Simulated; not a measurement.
# LaMnO3 under changes of volume

One of the cells (12.273 Å³/atom); the others are scaled copies at fixed shape and fractional positions:

```
La Mn O
1.0
     3.94437    0.00000    0.00000
     0.00000    3.94437    0.00000
     0.00000    0.00000    3.94437
La Mn O
1 1 3
Direct
  0.00000 0.00000 0.00000
  0.50000 0.50000 0.50000
  0.50000 0.00000 0.50000
  0.50000 0.50000 0.00000
  0.00000 0.50000 0.50000
```

Measurements of this composition are mostly on another form, of space group No. 62.

```yaml
Program: an electronic-structure code
Functional: PBE
Potentials_or_basis: built-in PAW
Cutoff: "420 eV (not typed: the program's choice for these potentials)"
k_mesh: 7 × 7 × 7
Occupations: fermi-dirac, width 0.05 eV
Spin: collinear spin, ferromagnetic start
Starting_moments: "[0.0, 4.0, 0.0, 0.0, 0.0] μB"
```

```csv
volume (Å³/atom),energy over the lowest point (meV/atom),pressure (GPa),moment (μB per cell)
11.537,?,?,?
11.782,1.21,2.2,3.76
12.028,0.00,-1.1,3.82
12.273,4.16,-4.2,3.87
12.519,12.66,-6.9,3.91
12.764,25.13,-9.3,3.96
13.010,40.96,-11.5,3.99
```

Q: What does the run at 11.537 Å³/atom give?

A: Energy over the lowest point 6.61 meV/atom; pressure 3.3 GPa; moment 3.37 μB per cell.

Worked out: A Birch-Murnaghan fit of order 3 (a polynomial in V^(-2/3)) to the other rows has its minimum at 11.95 Å³/atom with B0 = V·E''(V) = 173 GPa and B' = 6.1. It gives 8.38 meV/atom at 11.537 Å³/atom, against the run's 6.61, and -dE/dV = 6.9 GPa, against 3.3. A parabola through the other rows of the moment, of slope 0.264 μB per Å³/atom there, extrapolates to 3.70 μB, against the run's 3.37.

Energies are extrapolated to zero smearing.

Caveats: a cell with one magnetic atom can't hold antiferromagnetic order, which such compounds often take.

Timing: 7 timed runs behind this (PBE single point; inputs of 5 atoms) needed 4.3 to 5.6 s of wall time each (median 5.1 s), on one thread of Intel Xeon at 2.3 GHz. Launch command: `dft run input.yaml --threads 1 --pin off --max-ram 3584MiB --backend cpu --events-out ev --progress --plain --runs-dir out`. The hosts were shared with other jobs. The program was a development build.
